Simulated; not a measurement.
# CaSn: how the k-point mesh moves the results

All numbers below come from DFT PBE, scalar-relativistic, plane waves, PAW.

```
CELL_PARAMETERS angstrom
2.41376 -5.75365 0.00000
2.41376 5.75365 0.00000
0.00000 0.00000 4.38321
ATOMIC_POSITIONS crystal
Ca 0.13331 0.86669 0.25000
Ca 0.86669 0.13331 0.75000
Sn 0.41565 0.58435 0.25000
Sn 0.58435 0.41565 0.75000
```

```
plane-wave cutoff : 420 eV
occupation rule   : Gaussian smearing, 0.1 eV
spin treatment    : unpolarised
```

The atoms stay fixed while the k-point mesh is varied. ΔE is the energy extrapolated to zero smearing, less that of the reference run (16×16×16). The cell isn't necessarily relaxed at this level. The meshes are Γ-centred. Pressure is positive in compression.

Tried: 1×1×1, 2×2×2, 4×4×4, 6×6×6, 8×8×8, 10×10×10, 12×12×12, 14×14×14, 16×16×16. From which k-point mesh on does the energy per atom stay within 100, 10 and 1 meV of the reference?

4×4×4 for 100 meV, 6×6×6 for 10 meV, 8×8×8 for 1 meV. The reference itself isn't shown to be converged. At 6×6×6, where the energy is within 10 meV, force components still miss by up to 0.020 eV/Å, where the largest force is 0.179 eV/Å.

| mesh | ΔE (meV/atom) | P (GPa) | largest change of a force component (eV/Å) | irreducible points |
| --- | --- | --- | --- | --- |
| 1×1×1 | 1243 | 2.10 | 2.920 | 1 |
| 2×2×2 | 123 | 0.59 | 0.095 | 6 |
| 4×4×4 | 19.2 | 0.53 | 0.063 | 21 |
| 6×6×6 | 1.40 | 0.48 | 0.020 | 52 |
| 8×8×8 | -0.17 | 0.46 | 0.010 | 105 |
| 10×10×10 | 0.68 | 0.47 | 0.007 | 186 |
| 12×12×12 | -0.16 | 0.46 | 0.005 | 301 |
| 14×14×14 | 0.26 | 0.46 | 0.003 | 456 |
| 16×16×16 | 0.00 | 0.46 | 0.000 | 657 |

Timing: 9 timed runs behind this (PBE single point; inputs of 4 atoms) took 0.38 to 29 s of wall time each (median 5.1 s), on 2 threads (processor not recorded). The program was a development build.
